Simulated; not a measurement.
# CuO (P1): further runs, part 2 of 3

The steps go on from the part before.

### Step 4. Band structure, PBE+U

Input file input.yaml:

```yaml
crystal:
  lattice:
    - [2.30557528, -1.72961264, 0.07280659]
    - [2.31575566, 1.7435441, 0.04814864]
    - [-0.70809278, -0.03896755, 5.12906913]
  atoms:
    - { symbol: Cu, position: [0.01425322, 0.47964541, 0.06043223] }
    - { symbol: Cu, position: [0.47087971, 0.15406821, 0.47412017] }
    - { symbol: O, position: [0.56926815, 0.29603286, 0.26394272] }
    - { symbol: O, position: [0.44559892, 0.57025351, 0.70150487] }
hamiltonian:
  xc: pbe
  pseudopotentials: { kind: paw }
  hubbard: { sites: [{ species: Cu, l: d, u_eff: 4.0 }] }
kpoints:
  mp_grid: { grid: [10, 10, 5] }
  band_path:
    path:
      - [[0.0, 0.0, 0.5], [0.0, 0.0, 0.0], [-0.5, 0.0, 0.0]]
      - [[-0.5, 0.0, 0.5], [0.0, 0.0, 0.0], [0.0, -0.5, 0.0]]
      - [[0.0, -0.5, 0.5], [0.0, 0.0, 0.0], [-0.5, -0.5, 0.0]]
      - [[-0.5, -0.5, 0.5], [0.0, 0.0, 0.0]]
    npoints: 14
scf:
  occupations: { method: fermi_dirac, width: 0.05 }
  n_extra_bands: 10
output:
  forces: true
  stress: true
  eigenvalues: true
  fatbands: true
```

Run with:

```console
dft run input.yaml --threads 2 --pin off --max-ram 5632MiB --backend cpu --events-out ev --progress --plain --runs-dir out
```

Wall time 37 s (2 threads of Intel Xeon Platinum 8259CL at 2.50GHz (Skylake/Cascade Lake), shared host); peak memory 0.74 GiB.

It converged, with:

```
Free energy            : -14370.8736 eV
Pressure               : 99.2 GPa
Largest force          : 42.585 eV/Å
Band gap on the k mesh : none (metal or under the smearing width)
```

Forces on the atoms (eV/Å):
```
Cu    0.108   1.386  -3.476
Cu  -27.014  -7.210  32.121
O    23.315   2.231 -34.456
O     3.592   3.592   5.811
```

Stress tensor (GPa, compression positive):
```
 90.57   9.11 -79.49
  9.11  29.07  -0.07
-79.49  -0.07 177.96
```

Levels at the corners of the path, in eV from the Fermi level:
| point | band 21 | band 22 | band 23 | band 24 | band 25 | band 26 | band 27 | band 28 | band 29 | band 30 |
| --- | --- | --- | --- | --- | --- | --- | --- | --- | --- | --- |
| X | -3.11 | -2.62 | -1.33 | -0.79 | -0.19 | 0.21 | 2.98 | 3.99 | 10.70 | 12.36 |
| Γ | -3.00 | -2.17 | -1.86 | -0.36 | 0.19 | 0.30 | 1.67 | 6.73 | 7.02 | 12.83 |
| Y | -3.01 | -2.66 | -2.43 | -1.79 | 0.01 | 0.68 | 4.52 | 6.03 | 6.59 | 10.27 |
| L | -2.97 | -2.54 | -2.19 | -1.03 | -0.76 | 0.13 | 5.24 | 5.98 | 7.20 | 8.55 |
| Γ | -3.00 | -2.17 | -1.86 | -0.36 | 0.19 | 0.30 | 1.67 | 6.73 | 7.02 | 12.83 |
| Z | -3.04 | -2.66 | -2.00 | -1.28 | -0.07 | 0.40 | 5.12 | 5.98 | 7.25 | 9.59 |
| N | -2.97 | -2.58 | -2.25 | -1.14 | -0.23 | 0.61 | 4.75 | 5.92 | 7.46 | 8.53 |
| Γ | -3.00 | -2.17 | -1.86 | -0.36 | 0.19 | 0.30 | 1.67 | 6.73 | 7.02 | 12.83 |
| M | -2.85 | -2.64 | -2.14 | -1.86 | -1.39 | 1.06 | 4.23 | 7.04 | 8.25 | 9.64 |
| R | -2.90 | -2.44 | -2.25 | -1.66 | -1.09 | 0.42 | 5.07 | 6.19 | 8.18 | 9.25 |
| Γ | -3.00 | -2.17 | -1.86 | -0.36 | 0.19 | 0.30 | 1.67 | 6.73 | 7.02 | 12.83 |

Eigenvalues of the final occupation matrices:
| site | spin | trace | eigenvalues |
| --- | --- | --- | --- |
| site 1 | 1 | 4.86 | 0.92 0.97 0.98 0.99 0.99 |
| site 2 | 1 | 4.61 | 0.71 0.94 0.97 0.99 0.99 |

Caveat: the cell as given lies far from equilibrium; the pressure holds a Pulay correction of +0.9 GPa for the finite cutoff; the run has no spin polarisation; U without spin polarisation on a metal has little footing; forces of over 1 eV/Å show positions far from the minimum, so gaps and moduli don't describe the material at rest.

### Step 5. Band structure, PBE+U

Edit input.yaml of step 4 so:

```diff
@@ -13,3 +13,3 @@
   pseudopotentials: { kind: paw }
-  hubbard: { sites: [{ species: Cu, l: d, u_eff: 4.0 }] }
+  hubbard: { sites: [{ species: Cu, l: d, u_eff: 5.0 }] }
 kpoints:
@@ -30,2 +30,6 @@
   eigenvalues: true
-  fatbands: true
+  fatbands: false
+  write_density: true
+  write_potential: true
+  elf: true
+  volumetric_format: npy
```

Run with:

```console
dft run input.yaml --threads 2 --pin off --max-ram 5632MiB --backend cpu --events-out ev --progress --plain --runs-dir out
```

Wall time 36 s (2 threads of Intel Xeon Platinum 8259CL at 2.50GHz (Skylake/Cascade Lake), shared host); peak memory 0.75 GiB.

It converged, with:

```yaml
Free_energy: -14370.4430 eV
Pressure: 99.8 GPa
Largest_force: 42.717 eV/Å
Band_gap_on_the_k_mesh: none (metal or under the smearing width)
```

Forces in eV/Å, atoms in the order of the input:
```
Cu    0.118   1.444  -3.496
Cu  -27.154  -7.264  32.165
O    23.393   2.207 -34.362
O     3.643   3.613   5.693
```

Stress tensor (GPa, compression positive):
```
 91.59   8.78 -79.86
  8.78  29.48  -0.54
-79.86  -0.54 178.35
```

Levels at the corners of the path, in eV from the Fermi level:
| point | band 21 | band 22 | band 23 | band 24 | band 25 | band 26 | band 27 | band 28 | band 29 | band 30 |
| --- | --- | --- | --- | --- | --- | --- | --- | --- | --- | --- |
| X | -3.26 | -2.67 | -1.32 | -0.79 | -0.21 | 0.21 | 3.08 | 4.07 | 10.82 | 12.49 |
| Γ | -3.13 | -2.18 | -1.85 | -0.37 | 0.18 | 0.34 | 1.74 | 6.84 | 7.14 | 12.97 |
| Y | -3.14 | -2.72 | -2.54 | -1.83 | -0.01 | 0.71 | 4.66 | 6.15 | 6.70 | 10.40 |
| L | -3.16 | -2.61 | -2.27 | -1.07 | -0.77 | 0.17 | 5.37 | 6.09 | 7.32 | 8.67 |
| Γ | -3.13 | -2.18 | -1.85 | -0.37 | 0.18 | 0.34 | 1.74 | 6.84 | 7.14 | 12.97 |
| Z | -3.23 | -2.80 | -2.12 | -1.27 | -0.09 | 0.43 | 5.25 | 6.12 | 7.34 | 9.72 |
| N | -3.11 | -2.72 | -2.36 | -1.12 | -0.26 | 0.64 | 4.88 | 6.05 | 7.58 | 8.63 |
| Γ | -3.13 | -2.18 | -1.85 | -0.37 | 0.18 | 0.34 | 1.74 | 6.84 | 7.14 | 12.97 |
| M | -3.01 | -2.77 | -2.24 | -1.89 | -1.46 | 1.09 | 4.37 | 7.19 | 8.37 | 9.75 |
| R | -3.07 | -2.55 | -2.35 | -1.73 | -1.13 | 0.46 | 5.21 | 6.32 | 8.32 | 9.36 |
| Γ | -3.13 | -2.18 | -1.85 | -0.37 | 0.18 | 0.34 | 1.74 | 6.84 | 7.14 | 12.97 |

Eigenvalues of the final occupation matrices:
```
  site  spin  trace               eigenvalues
site 1     1   4.87  0.93 0.97 0.98 0.99 1.00
site 2     1   4.61  0.71 0.94 0.98 0.99 0.99
```

Caveat: the cell as given lies far from equilibrium; the pressure holds a Pulay correction of +0.9 GPa for the finite cutoff; the run has no spin polarisation; U without spin polarisation on a metal has little footing; forces of over 1 eV/Å show positions far from the minimum, so gaps and moduli don't describe the material at rest.

### Step 6. Band structure, PBE+U

Edit input.yaml of step 5 so:

```diff
@@ -13,3 +13,3 @@
   pseudopotentials: { kind: paw }
-  hubbard: { sites: [{ species: Cu, l: d, u_eff: 5.0 }] }
+  hubbard: { sites: [{ species: Cu, l: d, u_eff: 6.0 }] }
 kpoints:
@@ -31,5 +31 @@
   fatbands: false
-  write_density: true
-  write_potential: true
-  elf: true
-  volumetric_format: npy
```

Potentials or basis: built-in PAW.

Run with:

```console
dft run input.yaml --threads 2 --pin off --max-ram 5632MiB --backend cpu --events-out ev --progress --plain --runs-dir out
```

Log:

```text
Warning: RAYON_NUM_THREADS=2 ignored (pool sized by the plan → 2); use --threads N
Cu: projections on atomic orbitals take those of the free atom [Ne] 3s2 3p6 3d10 4s1, of charge +0.00 (hamiltonian.pseudopotentials.projection_atoms); the dataset's partial waves leave at most 2.0e-6 of an orbital's norm unspanned inside its sphere
O: projections on atomic orbitals take those of the free atom [He] 2s2 2p4, of charge +0.00 (hamiltonian.pseudopotentials.projection_atoms); the dataset's partial waves leave at most 1.9e-8 of an orbital's norm unspanned inside its sphere
scf.n_extra_bands = 10 over 25 filled bands (N_el = 50.0): the run solves 35 bands
Engine: dft, x86_64-unknown-linux-gnu
Pseudopotentials: kind: paw
Pseudopotential: Cu, paw, valence charge 19, recommended cutoff 420 eV (normal), Cu.paw
Pseudopotential: O, paw, valence charge 6, recommended cutoff 420 eV (normal), O.paw
Functional definition: PBE
  parameter kappa = 0.804
  parameter beta = 0.06672455060314922
  exchange = pbe_x(kappa = kappa, mu = beta*pi^2/3)
  correlation = pbe_c(beta = beta)
Crystal: 4 atoms, lattice volume = 41.309 Å³
Basis set: ecut = 420 eV, 817 PW (Γ), exchange–correlation on 40×40×72 points (8 copies of the dense FFT grid, shifted against one another)
Bands: 35, of which v1, the nominal top of the filled ones, is band 25 counted from 1 (24 counted from 0)
Symmetry: 1 space group operations
Space group: P1 (ITA 1), of the structure as read, at distance tolerance 3.5e-5 Å
k-points: 252 of 500 (time reversal used)
Non-local potential: Cu, projectors of the file, l = 0: 3, l = 1: 2, l = 2: 3, l = 3: 1
Non-local potential: O, projectors of the file, l = 0: 2, l = 1: 2, l = 2: 1
PAW form: soft (Blöchl's): semilocal exchange-correlation on the pseudo side does not see the compensation charge
PAW one-centre angular grid: Cu, 590 points (default); XC on 64 Gauss nodes
PAW one-centre angular grid: O, 110 points (default); XC on 64 Gauss nodes
Initial density: superposition of atomic densities (chi_scale 0.1, normalization cell, long waves of neutral atoms under a Hubbard term (reshape's long-wave potential 0.16 eV rms, cloud 1.98 Å wide))
Initial wavefunctions: pseudopotential atomic-orbital guess
Functional: x = pbe(κ = 0.804, μ = 0.2195149727645171), c = pbe(β = 0.06672455060314922)
SCF iter   1: F=—  HF=-14370.354531 eV  |F-HF|=—  |Δ(HF+E_count)|=         —  Δρ=1.20e-1  dr2=4.40e0  ethr=3.10e-3  ⟨swp⟩=5.9  Hψ=34884  notcnv=0  defer=4
preconditioner: auto → LDOS  [metal: Δε(μ)=0.025 eV  Ē_g=18.077 eV  σ=0.050 eV  W_gap=0.12  n_scr=18 (ndim 8)  ℏωp=33.7 eV  f_vac=0.018  D(μ)=1.04/eV (n_scr^D=2)  β→1.0]
[... 16 lines left out ...]
SCF converged after 14 iterations
Free energy (F): -14370.030397 eV
Harris-Foulkes:  -14370.030397 eV  (|F-HF|=6.39e-9)
Internal energy: -14370.018935 eV  (E = F + TS)
E sigma→0 (E₀):  -14370.024666 eV
Entropy (-TS):   -0.011462 eV (-2.866 meV/atom)
Fermi energy:    11.641611 eV
--- Per-component energies (eV) ---
  E_band       = -940.008381
  E_kinetic    = 958.761801
  E_local      = -10573.337469  (includes V_loc(G=0)·N_el)
  E_nonlocal   = 909.517309
  E_hartree    = 4618.492629
  E_xc         = -325.310515
  E_vxc        = -417.714857  (∫ρ·V_xc dr)
  E_hubbard    = 2.423629  (on-site DFT+U / exact-exchange correction)
  E_vhub       = -52.171919  (the Hubbard potential's part of the band-sum identity)
  E_paw        = -3658.196370  (= ΣΔE_a)
  E_vpaw       = -1002.052896  (= ΣTr[D̂ρ^β])
  E_aug_tail   = 0.005479  (compensation charges beyond the density's cutoff)
  E_ewald      = -6302.375426
  E_smearing   = -0.011462  (= −TS)
  E_closure    = 0.000000  (closes the sum)
  Σ components = -14370.030397   (vs F -14370.030397, Δ=0.00e0)
--- Forces (eV/Å), atoms counted from 1 ---
  atom   1  Cu     0.12825085     1.50025142    -3.51640922
  atom   2  Cu   -27.29027037    -7.31816017    32.20494251
  atom   3  O     23.46790169     2.18163156   -34.27219787
  atom   4  O      3.69409914     3.63626190     5.58363958
  max |Σ_I F_I| component: 2.50e-5 eV/Å
--- Stress (GPa, compression-positive) ---
       92.601771       8.460803     -80.196252
        8.460796      29.912495      -0.999122
      -80.196263      -0.999120     178.792176
  P = ⅓ Tr σ = 100.4355 GPa (1004.355 kbar)
--- Band table (eV; the first three rows and the last of 252) ---
  k-point 0: bands = ["-102.6456", "-98.8355", "-61.2309", "-59.9442", "-59.1737", "-56.3005", "-56.2802", "-56.2188", "-10.3979", "-7.0306", "1.3065", "1.5495", "1.9282", "4.1805", "4.8911", "5.5907", "6.7267", "7.0775", "7.9694", "8.0623", "8.3689", "9.4590", "9.7991", "11.2762", "11.8048", "12.0163", "13.4617", "18.5844", "18.8977", "24.7514", "27.1135", "28.3582", "28.8051", "30.0352", "30.4613"]
  k-point 1: bands = ["-102.6454", "-98.8353", "-61.2309", "-59.9441", "-59.1738", "-56.3005", "-56.2802", "-56.2187", "-10.3852", "-7.0554", "1.2692", "1.5505", "1.9285", "4.2289", "4.8904", "5.7380", "6.7704", "7.0359", "7.9726", "8.0465", "8.3493", "9.3121", "9.9641", "11.1019", "11.7408", "11.8534", "13.9194", "17.1793", "20.5143", "24.6249", "26.9306", "27.4704", "28.8098", "30.0421", "30.4412"]
  k-point 2: bands = ["-102.6451", "-98.8350", "-61.2309", "-59.9441", "-59.1738", "-56.3004", "-56.2802", "-56.2187", "-10.3640", "-7.0957", "1.2159", "1.5472", "1.9287", "4.2938", "4.8887", "6.0399", "6.8097", "6.9980", "7.9633", "8.0508", "8.2972", "9.0046", "10.2755", "10.8613", "11.4973", "11.8432", "14.6484", "16.0312", "22.1997", "24.3705", "25.5279", "27.4875", "28.4596", "30.0479", "30.2459"]
  k-point 251: bands = ["-102.6442", "-98.8336", "-61.2338", "-59.9539", "-59.1828", "-56.3128", "-56.2910", "-56.2192", "-9.8850", "-6.4751", "1.1881", "1.5711", "2.3271", "3.9313", "4.8784", "6.0596", "6.7403", "7.0954", "7.8549", "8.2264", "8.4065", "8.9950", "9.1955", "9.8049", "10.4513", "12.1978", "16.8549", "18.2500", "20.0278", "21.1759", "22.5508", "25.1051", "25.8238", "27.4924", "29.2986"]
Occupation matrices written to <dir>
```

bands.tsv:

```text
# k_distance	band_0	band_1	band_2	band_3	band_4	band_5	band_6	band_7	band_8	band_9	band_10	band_11	band_12	band_13	band_14	band_15	band_16	band_17	band_18	band_19	band_20	band_21	band_22	band_23	band_24	band_25	band_26	band_27	band_28	band_29	band_30	band_31	band_32	band_33	band_34
[... 122 lines left out ...]
8.183580	-114.287198	-110.477141	-72.872545	-71.585765	-70.815361	-67.942082	-67.921789	-67.860367	-22.039481	-18.672175	-10.335157	-10.092095	-9.713397	-7.461101	-6.750551	-6.050918	-4.914921	-4.564133	-3.672176	-3.579342	-3.272740	-2.182641	-1.842549	-0.365379	0.163150	0.374692	1.820130	6.942762	7.256064	13.109828	15.471874	16.716565	17.163527	18.393614	18.819718
```

occupation_matrices:

```text
# The occupation matrices of the corrected shells as a run of the program 0.0.0 ended. An entry of
# hamiltonian.hubbard.sites starts from them by `starting_ns: <path of this file>`, where that key's refused
# combinations let it.
# Free energy -14370.030397 eV.
# projection_atom_Cu: [Ne] 3s2 3p6 3d10 4s1
# projection_atom_O: [He] 2s2 2p4
[... 26 lines left out ...]
    matrix:
      - [0.9529473803899093, -0.018198059920911766, 0.0051627492680316345, -0.003227404689663164, -0.006184503095025574]
      - [-0.018198059920911766, 0.7816415841548138, -0.10341086884213839, -0.06198267141234749, 0.004797818100557412]
      - [0.0051627492680316345, -0.10341086884213839, 0.9212700536067985, -0.028092444534205344, -4.4424022204641704e-5]
      - [-0.003227404689663164, -0.06198267141234749, -0.028092444534205344, 0.9759716402847234, 4.268739879769182e-5]
      - [-0.006184503095025574, 0.004797818100557412, -4.4424022204641704e-5, 4.268739879769182e-5, 0.986266354002903]
```

Run time: 36 s. Hardware: 2 threads of Intel Xeon Platinum 8259CL at 2.50GHz (Skylake/Cascade Lake), shared host; peak memory 0.73 GiB.

Results:

```yaml
Free_energy: -14370.0304 eV
Pressure: 100.4 GPa
Largest_force: 42.842 eV/Å
Band_gap_on_the_k_mesh: none (metal or under the smearing width)
```

Forces on the atoms (eV/Å):
```
Cu    0.128   1.500  -3.516
Cu  -27.290  -7.318  32.205
O    23.468   2.182 -34.272
O     3.694   3.636   5.584
```

Levels at the corners of the path, in eV from the Fermi level:
```
point  band 21  band 22  band 23  band 24  band 25  band 26  band 27  band 28  band 29  band 30
    X    -3.36    -2.70    -1.32    -0.78    -0.22     0.22     3.19     4.15    10.95    12.63
    Γ    -3.27    -2.18    -1.84    -0.37     0.16     0.37     1.82     6.94     7.26    13.11
    Y    -3.29    -2.78    -2.63    -1.85    -0.02     0.73     4.80     6.26     6.82    10.52
    L    -3.36    -2.66    -2.34    -1.11    -0.78     0.20     5.50     6.20     7.44     8.78
    Γ    -3.27    -2.18    -1.84    -0.37     0.16     0.37     1.82     6.94     7.26    13.11
    Z    -3.43    -2.93    -2.22    -1.25    -0.10     0.46     5.37     6.25     7.44     9.85
    N    -3.26    -2.87    -2.46    -1.09    -0.30     0.67     5.01     6.18     7.70     8.73
    Γ    -3.27    -2.18    -1.84    -0.37     0.16     0.37     1.82     6.94     7.26    13.11
    M    -3.18    -2.92    -2.35    -1.91    -1.53     1.12     4.50     7.33     8.49     9.86
    R    -3.26    -2.65    -2.45    -1.79    -1.17     0.49     5.35     6.44     8.45     9.48
    Γ    -3.27    -2.18    -1.84    -0.37     0.16     0.37     1.82     6.94     7.26    13.11
```

Eigenvalues of the final occupation matrices:
| site | spin | trace | eigenvalues |
| --- | --- | --- | --- |
| site 1 | 1 | 4.89 | 0.94 0.97 0.98 0.99 1.00 |
| site 2 | 1 | 4.62 | 0.71 0.95 0.98 0.99 1.00 |

Caveat: the cell as given lies far from equilibrium; the pressure holds a Pulay correction of +0.9 GPa for the finite cutoff; the run has no spin polarisation; U without spin polarisation on a metal has little footing; forces of over 1 eV/Å show positions far from the minimum, so gaps and moduli don't describe the material at rest.

[end of part 2 of 3]
